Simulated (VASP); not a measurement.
# CdO (Monteponite) (Fm-3m) in VASP: further runs, part 2 of 2

VASP 6.6.1. The steps go on from the part before.

## (3) Single point, LDA, spin-orbit coupling, no magnetisation

The input, INCAR:

```
PREC = Accurate
ENCUT = 520
EDIFF = 1E-7
ISMEAR = 0
SIGMA = 0.02
LREAL = F
LASPH = T
NELM = 100
ALGO = Normal
ISIF = 2
LWAVE = F
LCHARG = F
MAGMOM = 0 0 0 0 0 0
LORBIT = 11
LSORBIT = T
GGA_COMPAT = F
NBANDS = 34
```

The input, KPOINTS:

```
Automatic mesh
0
Gamma
  7 7 7
```

The input, POSCAR:

```
CdO
1.0
    0.0000000000      2.3495000000      2.3495000000
    2.3495000000      0.0000000000      2.3495000000
    2.3495000000      2.3495000000      0.0000000000
Cd O
1 1
Direct
    0.0000000000      0.0000000000      0.0000000000
    0.5000000000      0.5000000000      0.5000000000
```

Potentials or basis: VASP PAW LDA potentials, release 64 (Cd, O).

On the command line:

```
cat potpaw_LDA.64/Cd/POTCAR potpaw_LDA.64/O/POTCAR > POTCAR
mpirun -np 1 vasp_ncl > vasp.out
```

These settings aren't checked as converged: the numbers below hold their error.

What came out:

| Property | Result |
| --- | --- |
| Free energy | -9.3580 eV |
| Pressure | -4.3 GPa |
| Valence electrons inside the program's atomic spheres | Cd 10.25; O 4.89 |

## (4) Single point, LDA, spin-orbit coupling, no magnetisation

Changes to INCAR since step 3:

```diff
@@ -1,3 +1,3 @@
 PREC = Accurate
-ENCUT = 520
+ENCUT = 460
 EDIFF = 1E-7
```

The input, KPOINTS:

```
Automatic mesh
0
Gamma
  8 8 8
```

POSCAR is that of step 3.

Potentials or basis: VASP PAW LDA potentials, release 64 (Cd, O).

On the command line:

```
cat potpaw_LDA.64/Cd/POTCAR potpaw_LDA.64/O/POTCAR > POTCAR
mpirun -np 1 vasp_ncl > vasp.out
```

OUTCAR:

```text
PREC = Accurate
   ENCUT = 460
   EDIFF = 1E-7
   ISMEAR = 0
   LREAL = F
   LASPH = T
   NELM = 100
   ISIF = 2
   LORBIT = 11
   LSORBIT = T

 Found     29 irreducible k-points:

 Following reciprocal coordinates:
            Coordinates               Weight
  0.000000  0.000000  0.000000      1.000000
  0.125000  0.000000  0.000000      8.000000
  0.250000  0.000000  0.000000      8.000000
  0.375000  0.000000  0.000000      8.000000
  0.500000  0.000000  0.000000      4.000000
  0.125000  0.125000  0.000000      6.000000
   k-points           NKPTS =     29   k-points in BZ     NKDIM =     29   number of bands    NBANDS=     34
   number of dos      NEDOS =    301   number of ions     NIONS =      2
   total plane-waves  NPLWV =  13824
   dimension x,y,z NGX =    24 NGY =   24 NGZ =   24
   dimension x,y,z NGXF=    48 NGYF=   48 NGZF=   48
   ions per type =               1   1
   NGX,Y,Z   is equivalent  to a cutoff of  12.01, 12.01, 12.01 a.u.
   NGXF,Y,Z  is equivalent  to a cutoff of  24.02, 24.02, 24.02 a.u.
 SYSTEM =  unknown system
   PREC   = accura    normal or accurate (medium, high low for compatibility)
   ISTART =      0    job   : 0-new  1-cont  2-samecut
   ICHARG =      2    charge: 1-file 2-atom 10-const
   ISPIN  =      1    spin polarized calculation?
   LNONCOLLINEAR =      T non collinear calculations
   LSORBIT =      T    spin-orbit coupling
   LASPH  =      T    aspherical Exc in radial PAW
   ENCUT  =  460.0 eV  33.81 Ry    5.81 a.u.   5.81  5.81  5.81*2*pi/ulx,y,z
[... 313 lines left out ...]
     0.0000000     0.0000000     0.0000000     0.0000000     0.0000000     0.0000000     0.0000000
     0.0000000     0.0000000     0.0000000     0.0000000     0.0000000     0.0000000     0.0000000

 Ion:    2  E_soc:     -0.0003707
 l=   1
     0.0000000    -0.0000618    -0.0000618
    -0.0000618     0.0000000    -0.0000618
    -0.0000618    -0.0000618     0.0000000
 l=   2
     0.0000000     0.0000000     0.0000000     0.0000000     0.0000000
     0.0000000     0.0000000     0.0000000     0.0000000     0.0000000
     0.0000000     0.0000000     0.0000000     0.0000000     0.0000000
     0.0000000     0.0000000     0.0000000     0.0000000     0.0000000
     0.0000000     0.0000000     0.0000000     0.0000000     0.0000000
 l=   3
     0.0000000     0.0000000     0.0000000     0.0000000     0.0000000     0.0000000     0.0000000
     0.0000000     0.0000000     0.0000000     0.0000000     0.0000000     0.0000000     0.0000000
     0.0000000     0.0000000     0.0000000     0.0000000     0.0000000     0.0000000     0.0000000
     0.0000000     0.0000000     0.0000000     0.0000000     0.0000000     0.0000000     0.0000000
     0.0000000     0.0000000     0.0000000     0.0000000     0.0000000     0.0000000     0.0000000
     0.0000000     0.0000000     0.0000000     0.0000000     0.0000000     0.0000000     0.0000000
     0.0000000     0.0000000     0.0000000     0.0000000     0.0000000     0.0000000     0.0000000

 total charge

# of ion       s       p       d       tot
------------------------------------------
    1        0.347   0.264   9.641  10.252
    2        1.570   3.335   0.000   4.904
--------------------------------------------------
tot          1.917   3.599   9.641  15.156

 magnetization (x)

# of ion       s       p       d       tot
------------------------------------------
    1       -0.000  -0.000   0.000  -0.000
    2       -0.000   0.000   0.000  -0.000
--------------------------------------------------
tot         -0.000  -0.000   0.000  -0.000

 magnetization (y)

# of ion       s       p       d       tot
------------------------------------------
    1        0.000  -0.000  -0.000  -0.000
    2       -0.000   0.000   0.000  -0.000
--------------------------------------------------
tot         -0.000  -0.000  -0.000  -0.000

 magnetization (z)

# of ion       s       p       d       tot
------------------------------------------
    1       -0.000   0.000   0.000   0.000
    2       -0.000   0.000   0.000  -0.000
--------------------------------------------------
tot         -0.000   0.000   0.000  -0.000
```

OSZICAR:

```text
N       E                     dE             d eps       ncg     rms          rms(c)
DAV:   1     0.143537358366E+03    0.14354E+03   -0.88483E+03  2012   0.999E+02
DAV:   2    -0.404729595086E+01   -0.14758E+03   -0.13463E+03  2158   0.299E+02
DAV:   3    -0.110106213672E+02   -0.69633E+01   -0.69180E+01  2290   0.731E+01
DAV:   4    -0.110426586979E+02   -0.32037E-01   -0.32032E-01  2306   0.520E+00
DAV:   5    -0.110427420483E+02   -0.83350E-04   -0.83349E-04  2286   0.231E-01    0.105E+01
DAV:   6    -0.942189123953E+01    0.16209E+01   -0.31484E+00  2630   0.357E+01    0.932E+00
DAV:   7    -0.939670306943E+01    0.25188E-01   -0.80635E-01  2172   0.831E+00    0.479E+00
DAV:   8    -0.936775541032E+01    0.28948E-01   -0.13822E-01  2110   0.286E+00    0.966E-01
DAV:   9    -0.936072050719E+01    0.70349E-02   -0.81558E-03  2502   0.115E+00    0.182E-01
DAV:  10    -0.936072182116E+01   -0.13140E-05   -0.17276E-03  2150   0.384E-01    0.954E-02
DAV:  11    -0.936068974953E+01    0.32072E-04   -0.49945E-05  2322   0.562E-02    0.496E-02
DAV:  12    -0.936068795876E+01    0.17908E-05   -0.22626E-05  2180   0.459E-02    0.865E-03
DAV:  13    -0.936068773762E+01    0.22113E-06   -0.14537E-06  2278   0.193E-02    0.223E-03
DAV:  14    -0.936068775516E+01   -0.17538E-07   -0.88005E-08  1648   0.331E-03
   1 F= -.93606878E+01 E0= -.93606523E+01  d E =-.708391E-04  mag=    -0.0000     0.0000    -0.0000
```

stdout:

```text
POSCAR found type information on POSCAR CdO
 POSCAR found :  2 types and       2 ions
 scaLAPACK will be used
 LDA part: xc-table for (Slater(with rela. corr.)+CA(PZ))
 , standard interpolation
 POSCAR, INCAR and KPOINTS ok, starting setup
 FFT: planning ... GRIDC
 FFT: planning ... GRID_SOFT
 FFT: planning ... GRID
 WAVECAR not read
 entering main loop
```

These settings aren't checked as converged: the numbers below hold their error.

What came out:

* Free energy: -9.3607 eV
* Pressure: -5.1 GPa
* Valence electrons inside the program's atomic spheres: Cd 10.25; O 4.90

Caveat: the cutoff is under 1.25 times the usual one of these potentials, so pressure, stress and relaxed cells hold a basis-set (Pulay) error.

## (5) Single point, LDA, spin-orbit coupling, no magnetisation

Changes to INCAR since step 4:

```diff
@@ -1,3 +1,3 @@
 PREC = Accurate
-ENCUT = 460
+ENCUT = 520
 EDIFF = 1E-7
```

KPOINTS is that of step 4.

POSCAR is that of step 4.

On the command line:

```
cat potpaw_LDA.64/Cd/POTCAR potpaw_LDA.64/O/POTCAR > POTCAR
mpirun -np 1 vasp_ncl > vasp.out
```

The run converged, but some of its settings lie outside the range that counts as converged, so its numbers aren't taken as properties of the crystal.

Results:

```
Free energy                                           : -9.3582 eV
Pressure                                              : -4.4 GPa
Valence electrons inside the program's atomic spheres : Cd 10.25; O 4.89
```
